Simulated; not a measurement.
Runs of the program on SiO2. The structure is orthorhombic, space group Ama2 (No. 40). The conventional cell has a = 8.277 Å, b = 8.809 Å, c = 4.962 Å, α = 90.00°, β = 90.00°, γ = 90.00°. Si (site symmetry 1) is surrounded by 4 O at 1.61 Å. Around O (site symmetry 1) lie 2 Si at 1.61 Å. O (site symmetry 2) is surrounded by 2 Si at 1.61 Å. O (site symmetry m) is surrounded by 2 Si at 1.61 Å. The cell comes from a database or a generator and needn't be the stable form of this composition.

```tsv
task	level	cell	k mesh	cutoff (eV)	gap on the mesh (eV)	pressure (GPa)	relaxed volume (Å³/atom)	largest force (eV/Å)
relaxation of cell and atoms	r2SCAN+D3(BJ)	relaxed	4 × 6 × 6	500	(c)	0.0	(a)	0.01
single point	PBE	as given	4 × 6 × 6	350	5.79	4.4	-	0.27
relaxation of cell and atoms	RPBE	relaxed	4 × 6 × 6	420	5.64	0.0	16.09	0.01
single point	PBE	as given	3 × 5 × 5	420	(b)	4.5	-	0.27
```

Alike in all rows: potentials or basis built-in PAW; no spin polarisation; smearing fermi-dirac 0.05 eV.

Q: Estimate the missing entries.

A: (a) 14.72; (b) 5.80; (c) 6.49.

Caveats: the plane-wave basis is chosen anew once the cell has moved, so the energies of steps on either side of that aren't comparable (some runs); the PAW data sets come from PBE, with cores solved anew for the run's functional, which leaves a small shift of forces and pressure (some runs); the dispersion damping was fitted for another functional or another form of the correction (some runs); the pressure holds a Pulay correction of +5.4 GPa for the finite cutoff (some runs); the cutoff lies under the one recommended for these potentials (some runs); odd divisions of the mesh miss points on the zone boundary, where band edges often lie, so the gap on the mesh can be too wide (some runs).

A k mesh can miss the band edges.

Wall times with 12 atoms in the input: PBE single point (2 runs), 3.2 to 7.3 s each; RPBE cell relaxation, 64 s; r2SCAN+D3(BJ) cell relaxation, 79 s. They ran on 4 threads of Arm Neoverse V2. Launch command: `dft run input.yaml --threads 4 --pin off --max-ram 11264MiB --backend cpu --events-out ev --progress --plain --runs-dir out`. Each time covers all that its run computed. The hosts were shared with other jobs. The program was a development build.
